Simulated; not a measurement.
KH (started from an entry of an open crystallographic database) with hydrogen sites as listed, relaxed with r2SCAN, was run in a plane-wave code under altered settings. All numbers are computed, without spin polarisation but where a row says otherwise.

```yaml
crystal:
  lattice:
    - [0.00000, 2.82906, 2.82906]
    - [2.82906, 0.00000, 2.82906]
    - [2.82906, 2.82906, 0.00000]
  atoms:
    - { symbol: K, position: [0.00000, 0.00000, 0.00000] }
    - { symbol: H, position: [0.50000, 0.50000, 0.50000] }
```

The base run's other keys:
```yaml
kpoints:
  mp_grid: { grid: [4, 4, 4] }
hamiltonian:
  xc: hse06
scf:
  occupations: { method: fixed }
  n_extra_bands: 4
```

It takes 10 iterations with 893 plane waves at 420 eV and 8 k points, and leaves a mean stress of +0.14 GPa. The gap over this mesh is 4.499 eV.

Outcomes, with energy and stress as changes against the base:
```csv
setting,outcome,ΔF (meV/atom),Δ mean stress (GPa),gap on the mesh (eV),iterations
"PBE hybrid, exx coeff 0.5, omega 0.1 1/Å",converged,–,-0.2,6.293,15
hamiltonian.xc: hf,converged,–,+1.7,11.051,17
"PBE hybrid, exx coeff 0.35, omega 0.1 1/Å",converged,–,-0.1,5.422,12
"PBE hybrid, exx coeff 0.3, omega 0.5 1/Å",converged,–,0.0,4.009,9
scf.mixing.beta: 1.0,converged,0.0,0.0,4.499,10
basis.ecutwfc: -100,refused,–,–,–,–
```
A dash marks a value that wasn't obtained or can't be compared. Stress is positive in compression.

- PBE hybrid, exx coeff 0.5, omega 0.1 1/Å. That is 50 % exact exchange, screened with ω = 0.1 1/Å, against HSE06's 25 % screened at 0.208 1/Å. The mean stress moves by -0.2 GPa and the gap on the mesh by +1.794 eV (to 6.293). Totals of different functionals aren't comparable. The program warns that on this mesh the truncation of the exchange isn't bounded, so part of the change can be an error of the mesh.
- hamiltonian.xc: hf. The mean stress moves by +1.7 GPa and the gap on the mesh by +6.553 eV (to 11.051). It's another functional on the same cell, so totals aren't comparable.
- PBE hybrid, exx coeff 0.35, omega 0.1 1/Å. That is 35 % exact exchange, screened with ω = 0.1 1/Å, against HSE06's 25 % screened at 0.208 1/Å. The mean stress moves by -0.1 GPa and the gap on the mesh by +0.923 eV (to 5.422). Totals of different functionals aren't comparable. The program warns that on this mesh the truncation of the exchange isn't bounded, so part of the change can be an error of the mesh.
- PBE hybrid, exx coeff 0.3, omega 0.5 1/Å. That is 30 % exact exchange, screened with ω = 0.5 1/Å, against HSE06's 25 % screened at 0.208 1/Å. The mean stress moves by 0.0 GPa and the gap on the mesh by -0.490 eV (to 4.009). Totals of different functionals aren't comparable.
- basis.ecutwfc: -100. The program doesn't start. Error: invalid value for `basis.ecutwfc`: must be finite and > 0; got -100 eV

Within 1 meV an atom, 0.1 GPa and 0.005 eV of the base stay: scf.mixing.beta: 1.0.

The program warns that its thresholds are loose for a hybrid's stress.

The meshes of the hybrids are coarse, so their gaps aren't converged to the digits shown.

Run times: 6 of the runs behind this (inputs of 2 atoms) took 2.2 to 2.9 s of wall time each (median 2.2 s), on 4 threads (processor not recorded). For example: HSE06 single point, 2.2 s. Launch command: `dft run input.yaml --threads 4 --pin off --max-ram 3686MiB --backend cpu --events-out ev --progress --plain --runs-dir out`. The program was a development build.
